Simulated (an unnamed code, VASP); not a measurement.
ZrS, level by level in two programs

```
CELL_PARAMETERS angstrom
0.00000 2.62500 2.62500
2.62500 0.00000 2.62500
2.62500 2.62500 0.00000
ATOMIC_POSITIONS crystal
Zr 0.00000 0.00000 0.00000
S 0.50000 0.50000 0.50000
```

Single points on this cell with VASP 6.6.1 and the unnamed code. Each row is one pair of runs. Alike in all rows: spin: off; k mesh: 9 × 9 × 9; the unnamed code's potentials, cutoff: unnamed-code PAW, 420 eV.

| level | smearing | VASP's potentials, cutoff | gap on the k mesh at the Fermi level (eV), VASP | gap on the k mesh at the Fermi level (eV), the unnamed code | pressure (GPa), VASP | pressure (GPa), the unnamed code |
| --- | --- | --- | --- | --- | --- | --- |
| PBE | gaussian, width 0.02 eV | VASP PAW PBE potentials, release 64 (Zr_sv, S), 520 eV | none | none | -1.7 | -1.7 |
| PBE | gaussian, width 0.02 eV | VASP PAW PBE potentials, release 64 (Zr_sv, S), 500 eV | none | none | -1.7 | -1.7 |
| PBEsol | gaussian, width 0.05 eV | VASP PAW PBE potentials, release 64 (Zr_sv, S), 520 eV | none | none | -6.3 | -6.5 |

Pressure (GPa): the two programs differ by at most 0.19.

A gap of «none» marks a metal or a gap that the smearing closes.

Caveats: the PAW data sets were made with another functional, which shifts forces and pressure a little (VASP); the PAW data sets come from PBE, with cores solved anew for the run's functional, which leaves a small shift of forces and pressure (unnamed code).

Wall times: PBE single point in the unnamed code, 0.92 s on 2 threads; PBEsol single point in the unnamed code, 0.97 s on 2 threads. They ran on various AMD EPYC, Arm Neoverse and Intel Xeon processors. Each time covers all that its run computed. The hosts were shared, so the times are rough. The unnamed code was a development build.
